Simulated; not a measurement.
A plane-wave DFT run (scalar-relativistic PAW potentials unless the input names others): input and command.

```yaml
crystal:
  lattice:
    - [3.742, 0.0, 0.0]
    - [-1.871, 3.240667061, 0.0]
    - [0.0, 0.0, 15.919]
  atoms:
    - { symbol: Ga, position: [0.3333333333, 0.6666666667, 0.177] }
    - { symbol: Ga, position: [0.6666666667, 0.3333333333, 0.677] }
    - { symbol: Ga, position: [0.3333333333, 0.6666666667, 0.323] }
    - { symbol: Ga, position: [0.6666666667, 0.3333333333, 0.823] }
    - { symbol: Se, position: [0.3333333333, 0.6666666667, 0.6] }
    - { symbol: Se, position: [0.6666666667, 0.3333333333, 0.1] }
    - { symbol: Se, position: [0.3333333333, 0.6666666667, 0.9] }
    - { symbol: Se, position: [0.6666666667, 0.3333333333, 0.4] }
basis:
  ecutwfc: 420
kpoints:
  mp_grid: { grid: [12, 12, 2] }
hamiltonian:
  xc: pbe
  dispersion: d3bj
scf:
  occupations: { method: gaussian, width: 1.0 }
  max_iter: 100
output:
  forces: true
  eigenvalues: true
  stress: true
```

```bash
dft run input.yaml --threads 2 --pin off --max-ram 5120MiB --backend cpu --events-out ev --progress --plain --runs-dir out
```

Abridged log:
```
Basis set: ecut = 420 eV, 3797 PW (Γ), exchange–correlation on 54×54×216 points (8 copies of the dense FFT grid, shifted against one another)
Bands: 77, of which v1, the nominal top of the filled ones, is band 58 counted from 1 (57 counted from 0)
Symmetry: 24 space group operations
k-points: 38 of 288
SCF iter   1: F=—  HF=-37015.269519 eV  |F-HF|=—  |Δ(HF+E_count)|=         —  Δρ=1.51e-3  dr2=4.07e-3  ethr=1.77e-3  ⟨swp⟩=5.2  Hψ=10962  notcnv=0
SCF iter   2: F=—  HF=-37015.269765 eV  |F-HF|=—  |Δ(HF+E_count)|=   2.46e-4  Δρ=5.75e-4  dr2=1.62e-3  ethr=3.51e-6  ⟨swp⟩=2.0  Hψ=5563  notcnv=0
SCF iter   3: F=—  HF=-37015.269479 eV  |F-HF|=—  |Δ(HF+E_count)|=   2.86e-4  Δρ=3.06e-4  dr2=9.46e-4  ethr=1.40e-6  ⟨swp⟩=2.0  Hψ=4376  notcnv=0
SCF iter   4: F=—  HF=-37015.269301 eV  |F-HF|=—  |Δ(HF+E_count)|=   1.79e-4  Δρ=7.05e-5  dr2=1.54e-5  ethr=8.15e-7  ⟨swp⟩=2.0  Hψ=3029  notcnv=0
SCF iter   5: F=—  HF=-37015.269325 eV  |F-HF|=—  |Δ(HF+E_count)|=   2.43e-5  Δρ=2.91e-5  dr2=2.94e-6  ethr=1.32e-8  ⟨swp⟩=2.0  Hψ=4252  notcnv=0
SCF iter   6: F=-37015.269324 eV  HF=-37015.269324 eV  |F-HF|=3.57e-8  |Δ(HF+E_count)|=   5.53e-7  Δρ=6.54e-6  dr2=6.44e-8  ethr=8.62e-11  ⟨swp⟩=8.2  Hψ=14879  notcnv=0
SCF 1 converged in 6 iterations: F = -37015.269324 eV  dr2 = 6.44e-8
SCF converged after 6 iterations
Free energy (F): -37015.269324 eV
Harris-Foulkes:  -37015.269324 eV  (|F-HF|=3.57e-8)
Internal energy: -37015.003749 eV  (E = F + TS)
E sigma→0 (E₀):  -37015.136536 eV
Entropy (-TS):   -0.265576 eV (-33.197 meV/atom)
Fermi energy:    7.825421 eV
  E_disp       = -2.369347  (pairwise vdW)
--- Forces (eV/Å), atoms counted from 1 ---
  atom   1  Ga     0.00000000     0.00000000    -1.23553325
  atom   2  Ga     0.00000000     0.00000000    -1.23553325
  atom   3  Ga     0.00000000     0.00000000     1.23553325
  atom   4  Ga     0.00000000     0.00000000     1.23553325
  atom   5  Se     0.00000000     0.00000000     0.22924465
  atom   6  Se     0.00000000     0.00000000     0.22924465
  atom   7  Se     0.00000000     0.00000000    -0.22924465
  atom   8  Se     0.00000000     0.00000000    -0.22924465
--- Stress (GPa, compression-positive) ---
        0.096147       0.000000       0.000000
        0.000000       0.096147       0.000000
        0.000000       0.000000       2.652760
  P = ⅓ Tr σ = 0.9484 GPa (9.484 kbar)
```

Problem. Find the fault.

Solution. The fault is a smearing of electronvolts (scf.occupations: {"method": "gaussian", "width": 0.02} → {"method": "gaussian", "width": 1.0}, the first being the value of the sound run). Setting it back cures it. The run converged all the same, with an energy at zero smearing 10.14 meV/atom above the reference's, pressure 0.95 GPa, largest force 1.236 eV/Å, gap on the mesh 1.22 eV, so convergence alone doesn't show that an input is right. A reference run from the same start on usual settings converged with pressure 0.91 GPa, largest force 1.231 eV/Å, gap on the mesh 1.21 eV.

Time: 13 s on 2 threads of Arm Neoverse V1 (shared host), peak memory 0.74 GiB.